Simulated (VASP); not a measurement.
**CdTe under changes of volume**

One of the cells (36.041 Å³/atom); the others are scaled copies at fixed shape and fractional positions:

```xyz
4
Lattice="4.6640 0.0000 0.0000 -2.3320 4.0391 0.0000 0.0000 0.0000 7.6528" Properties=species:S:1:pos:R:3 pbc="T T T"
Te    2.3320    1.3464    6.6934
Te    0.0000    2.6927    2.8670
Cd    2.3320    1.3464    3.8292
Cd    0.0000    2.6927    0.0028
```

Measurements of this composition are mostly on another form, of space group No. 216.

- Program: VASP 6.6.1
- Functional: PBEsol
- Potentials or basis: VASP PAW PBE potentials, release 64 (Te, Cd)
- Cutoff: 520 eV
- k mesh: 7 × 7 × 4
- Occupations: fermi-dirac, width 0.05 eV
- Spin: no spin polarisation

| volume (Å³/atom) | energy over the lowest point (meV/atom) | pressure (GPa) | gap on the mesh (eV) | largest force (eV/Å) |
| --- | --- | --- | --- | --- |
| 33.214 | ? | ? | ? | ? |
| 33.921 | 0.22 | 0.5 | 0.71 | 0.001 |
| 34.628 | 0.00 | -0.4 | 0.65 | 0.002 |
| 36.041 | 9.78 | -1.8 | 0.53 | 0.007 |
| 36.748 | 19.03 | -2.4 | 0.47 | 0.010 |
| 37.454 | 30.74 | -2.9 | 0.42 | 0.012 |

**Question.** What does the run at 33.214 Å³/atom give?

**Answer.** Energy over the lowest point 4.42 meV/atom; pressure 1.4 GPa; gap on the mesh 0.78 eV; largest force 0.004 eV/Å.

Worked out: A Birch-Murnaghan fit of order 3 (a polynomial in V^(-2/3)) to the other rows has its minimum at 34.31 Å³/atom with B0 = V·E''(V) = 41 GPa and B' = 4.8 at fixed shape and positions, which overstates the stiffness. It gives 4.43 meV/atom at 33.214 Å³/atom, against the run's 4.42, and -dE/dV = 1.4 GPa, against 1.4. A straight line through the other rows of the gap, of slope -2.96 eV per unit of ln V (its deformation potential), extrapolates to 0.77 eV, against the run's 0.78.

Energies are extrapolated to zero smearing.

Caveats: the PAW data sets were made with another functional, which shifts forces and pressure a little; spin-orbit coupling is left out, which moves the levels of the heavy elements.

Time and hardware: 6 timed runs behind this (PBEsol equation of state; inputs of 4 atoms) needed 77 to 85 s of wall time each (median 81 s), on one MPI rank of Intel Xeon Platinum 8259CL (Skylake/Cascade Lake). Launch command: `mpirun -np 1 vasp_std > vasp.out`. The hosts were shared, so the times are rough.
